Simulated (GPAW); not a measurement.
Crystal: GaN.

```
Ga N
1.0
     3.18000    0.00000    0.00000
    -1.59000    2.75396    0.00000
     0.00000    0.00000    5.16600
Ga N
2 2
Direct
  0.66667 0.33333 0.50000
  0.33333 0.66667 0.00000
  0.66667 0.33333 0.87500
  0.33333 0.66667 0.37500
```

* Program: GPAW 26.7.0
* Task: relaxation of cell and atoms
* Functional: M06-L
* Dispersion: D4
* Potentials or basis: GPAW PAW data sets (gpaw-data 1.2.1)
* Cutoff: 800 eV
* Basis: pw
* k mesh: 7 × 7 × 4
* Occupations: fermi-dirac, width 0.05 eV
* Spin: no spin polarisation

At the start: pressure 15.6 GPa; volume 11.31 Å³/atom.

**Question.** How do energy, volume and symmetry change on relaxing?

**Answer.** Over 5 steps the energy falls by 36.3 meV/atom and the volume is 12.06 Å³/atom (+6.6 %); space group P6_3mc (No. 186, to 0.05 Å).

The path:
| step | energy change (eV) | largest force (eV/Å) | pressure (GPa) | volume (Å³) |
| --- | --- | --- | --- | --- |
| 1 | 0.0000 | 0.1921 | 15.57 | 45.24 |
| 2 | -0.0502 | 0.0824 | 12.37 | 45.78 |
| 3 | -0.1423 | 0.1119 | 1.25 | 47.95 |
| 4 | -0.1446 | 0.0712 | 0.19 | 48.18 |
| 5 | -0.1452 | 0.0255 | -0.08 | 48.24 |

Final structure:
```xyz
4
Lattice="3.2481 0.0000 0.0000 -1.6240 2.8129 0.0000 0.0000 0.0000 5.2803" Properties=species:S:1:pos:R:3 pbc="T T T"
Ga    1.6240    0.9376    2.6347
Ga    0.0000    1.8753   -0.0056
N     1.6240    0.9377    4.6262
N     0.0000    1.8753    1.9864
```

Caveat: the data sets keep Ga 3d, Li 1s and Be 1s frozen, and some such compounds lay over 1.5 % in volume off other programs; the real-space grid changes only in steps as the cell moves; the PAW data sets were made with another functional, which shifts forces and pressure a little.

Run time: the M06-L+D4 cell relaxation behind this (4 atoms in its input) took 21 min (wall time) on one thread of Arm Neoverse V2. The host was shared with other jobs.
